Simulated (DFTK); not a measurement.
ZrRu under changes of volume

One of the cells (17.212 Å³/atom); the others are scaled copies at fixed shape and fractional positions:

```
Ru Zr
1.0
     3.25300    0.00000    0.00000
     0.00000    3.25300    0.00000
     0.00000    0.00000    3.25300
Ru Zr
1 1
Direct
  0.00000 0.00000 0.00000
  0.50000 0.50000 0.50000
```

```yaml
Program: DFTK 0.8.2
Functional: PBE
Potentials_or_basis: dojo.nc.sr.pbe.v0_4_1.standard.upf (PBE)
Cutoff: 1143 eV
k_mesh: 8 × 8 × 8
Occupations: fermi-dirac, width 0.05 eV
Spin: no spin polarisation
```

| volume (Å³/atom) | energy over the lowest point (meV/atom) | pressure (GPa) |
| --- | --- | --- |
| 16.179 | 60.58 | 16.3 |
| 16.523 | 31.03 | 11.3 |
| 16.867 | 11.74 | 6.8 |
| 17.212 | 1.70 | 2.7 |
| 17.556 | 0.00 | -1.0 |
| 17.900 | 5.78 | -4.3 |
| 18.244 | ? | ? |

Q: What does the run at 18.244 Å³/atom give?

A: Energy over the lowest point 18.24 meV/atom; pressure -7.2 GPa.

Worked out: A Birch-Murnaghan fit of order 3 (a polynomial in V^(-2/3)) to the other rows has its minimum at 17.46 Å³/atom with B0 = V·E''(V) = 182 GPa and B' = 4.3. It gives 18.30 meV/atom at 18.244 Å³/atom, against the run's 18.24, and -dE/dV = -7.3 GPa, against -7.2.

Energies are extrapolated to zero smearing.

Time and hardware: 7 timed runs behind this (PBE single point; inputs of 2 atoms) took 55 s to 1.7 min of wall time each (median 83 s), on one thread of Intel Xeon Platinum 8375C (Ice Lake). Launch command: `julia --threads=1 run.jl`. The hosts were shared with other jobs, which can slow a run.
